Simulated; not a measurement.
Crystal: ZrO2.

```xyz
6
Lattice="3.5961 0.0000 0.0000 0.0000 3.5961 0.0000 0.0000 0.0000 5.1770" Properties=species:S:1:pos:R:3 pbc="T T T"
Zr    1.7980    1.7980    2.5885
Zr    0.0000    0.0000    0.0000
O     1.7980    0.0000    4.1261
O     1.7980    0.0000    1.5376
O     0.0000    1.7980    3.6394
O     0.0000    1.7980    1.0509
```

```yaml
Program: an electronic-structure code
Task: relaxation of cell and atoms
Functional: BLYP
Dispersion: D3(BJ)
Potentials_or_basis: built-in PAW
Cutoff: "420 eV (not typed: the program's choice for these potentials)"
k_mesh: 7 × 7 × 5
Occupations: fermi-dirac, width 0.05 eV
Spin: no spin polarisation
```

At the start: volume 11.16 Å³/atom.

Task: How do energy, volume and symmetry change on relaxing?

Result: It ends after 8 steps and the volume is 11.38 Å³/atom (+2.0 %); space group P4_2/nmc (No. 137, to 0.05 Å).

The path:
| step | energy change (eV) | largest force (eV/Å) | volume (Å³) |
| --- | --- | --- | --- |
| 1 | 0.0000 | 0.0068 | 66.95 |
| 2 | -0.0035 | 0.0891 | 68.20 |
| 3 | -0.0055 | 0.0482 | 68.12 |
| 4 | -0.0069 | 0.0095 | 68.22 |
| 5 | -0.0070 | 0.0006 | 68.21 |
| 6 | -0.0150 | 0.0013 | 68.21 |
| 7 | -0.0147 | 0.0002 | 68.29 |
| 8 | -0.0151 | 0.0003 | 68.29 |

Final structure:
```
Zr O
1.0
     3.61086    0.00000    0.00000
     0.00000    3.61086    0.00000
     0.00000    0.00000    5.23741
Zr O
2 4
Direct
  0.50000 0.50000 0.50000
  0.00000 0.00000 0.00000
  0.50000 0.00000 0.80222
  0.50000 0.00000 0.30222
  0.00000 0.50000 0.69778
  0.00000 0.50000 0.19778
```

Caveat: the plane-wave basis is chosen anew once the cell has moved, so the energies of steps on either side of that aren't comparable; the pressure holds a Pulay correction of +0.9 GPa for the finite cutoff; the PAW data sets come from PBE, with cores solved anew for the run's functional, which leaves a small shift of forces and pressure.

Cost: the BLYP+D3(BJ) cell relaxation behind this (6 atoms in its input) took 6.9 s (wall time) on 2 threads of Intel Xeon 6975P-C (Granite Rapids), with a peak memory of 0.46 GiB. The command was `dft run input.yaml --threads 2 --pin off --max-ram 5632MiB --backend cpu --events-out ev --progress --plain --runs-dir out`. The host was shared with other jobs. The program was a development build.
